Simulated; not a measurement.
**ZrTaC₂: what symmetry allows forces and stress to be**

```xyz
4
Lattice="1.6609 1.0704 5.1790 -1.8222 0.9981 5.2409 -0.1433 -1.9425 5.1878" Properties=species:S:1:pos:R:3 pbc="T T T"
Zr    0.0000    0.0000    0.0000
Ta   -0.1523    0.0630    7.8039
C    -0.1623   -0.2239   11.9402
C    -0.1424    0.3499    3.6675
```

Computed with DFT PBEsol, scalar-relativistic, plane waves, PAW.

Settings: cutoff 420 eV, Γ-centred mesh 12×12×12 on the computed 4-atom cell, Gaussian smearing of 0.10 eV; no spin polarisation.

This distorted cell has space group P-1, with 2 operations.

**Question.** Without a calculation: in which directions can each atom feel a force?

**Answer.** A force must be left unchanged by every operation that keeps its atom in place, so it lies in the space that those operations leave fixed. Atoms that the group maps onto each other feel forces of one size.
| atom | site symmetry | operations at the site | equivalent to atom | allowed force (Cartesian) |
| --- | --- | --- | --- | --- |
| Zr1 | -1 | 2 | 1 | none |
| Ta2 | -1 | 2 | 2 | none |
| C3 | 1 | 1 | 3 | any direction |
| C4 | 1 | 1 | 3 | any direction |

That leaves 3 independent force components of 12. A relaxation in this cell that keeps the symmetry moves the atoms in these directions alone.

**Question.** And the stress tensor?

**Answer.** It must be invariant under the point group, which leaves 6 independent components.

**Question.** Do the computed values obey this?

**Answer.** Yes. Forces (eV/Å):
```
Zr1  0.000  0.000  0.000
Ta2  0.000  0.000  0.000
C3  -0.623  4.656 -3.672
C4   0.623 -4.656  3.672
```

Stress (GPa, compression positive, xx yy zz yz xz xy): -31.88 -10.70 2.25 -17.25 5.25 -2.56. The program imposes the same operations on density, forces and stress, so this confirms the analysis and is no independent test of the calculation.

Spin–orbit coupling is left out, which can shift energies with elements as heavy as these.

Time and hardware: the PBEsol single point behind this (4 atoms in its input) needed 42 s of wall time on one thread (processor not recorded). The command was `dft run input.yaml --threads 1 --pin off --max-ram 1331MiB --backend cpu --events-out ev --progress --plain --runs-dir out`. The program was a development build.
